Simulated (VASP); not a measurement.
The system is CeB2Rh3.

```
Ce Rh B
1.0
     5.49900    0.00000    0.00000
    -2.74950    4.76227    0.00000
     0.00000    0.00000    3.08500
Ce Rh B
1 3 2
Cartesian
  0.0000 0.0000 0.0000
  -1.3747 2.3811 1.5425
  1.3747 2.3811 1.5425
  2.7495 0.0000 1.5425
  2.7495 1.5874 0.0000
  0.0000 3.1748 0.0000
```

```yaml
Program: VASP 6.6.1
Task: relaxation of cell and atoms
Functional: AM05
Potentials_or_basis: VASP PAW PBE potentials, release 64 (Ce, Rh_pv, B)
Cutoff: 600 eV
k_mesh: 5 × 5 × 7
Occupations: fermi-dirac, width 0.05 eV
Spin: collinear spin, ferromagnetic start
Starting_moments: "[1.0, 0.6, 0.6, 0.6, 0.0, 0.0] μB"
```

At the start: pressure -8.3 GPa; volume 13.46 Å³/atom.

Problem. Where does the relaxation end?

Solution. Over 7 steps the energy falls by 14.7 meV/atom and the volume is 12.92 Å³/atom (-4.0 %); space group P6/mmm (No. 191, to 0.05 Å); moment 0.00 μB per cell.

Step by step:
| step | energy change (eV) | largest force (eV/Å) | pressure (GPa) | volume (Å³) |
| --- | --- | --- | --- | --- |
| 1 | 0.0000 | 0.0000 | -8.31 | 80.79 |
| 2 | 0.1450 | 0.0000 | 16.78 | 72.89 |
| 3 | -0.0856 | 0.0000 | -0.26 | 77.66 |
| 4 | -0.0857 | 0.0000 | 0.06 | 77.55 |
| 5 | -0.0857 | 0.0000 | 0.25 | 77.49 |
| 6 | -0.0872 | 0.0000 | 0.22 | 77.51 |
| 7 | -0.0882 | 0.0000 | 0.19 | 77.55 |

Final structure:
```xyz
6
Lattice="5.3971 0.0000 0.0000 -2.6985 4.6740 0.0000 0.0000 0.0000 3.0740" Properties=species:S:1:pos:R:3 pbc="T T T"
Ce    0.0000    0.0000    0.0000
Rh   -1.3493    2.3370    1.5370
Rh    1.3493    2.3370    1.5370
Rh    2.6985    0.0000    1.5370
B     2.6985    1.5580    0.0000
B     0.0000    3.1160    0.0000
```

Caveat: the magnetic or orbital state may not be the lowest; the PAW data sets were made with another functional, which shifts forces and pressure a little; without U or exact exchange the f levels are misplaced, which can close gaps and shift moments and volumes.

Cost: the AM05 cell relaxation behind this (6 atoms in its input) took 17 min (wall time) on one MPI rank of Intel Xeon 6975P-C (Granite Rapids). The command was `mpirun -np 1 vasp_std > vasp.out`. The host was shared, so the time is rough.
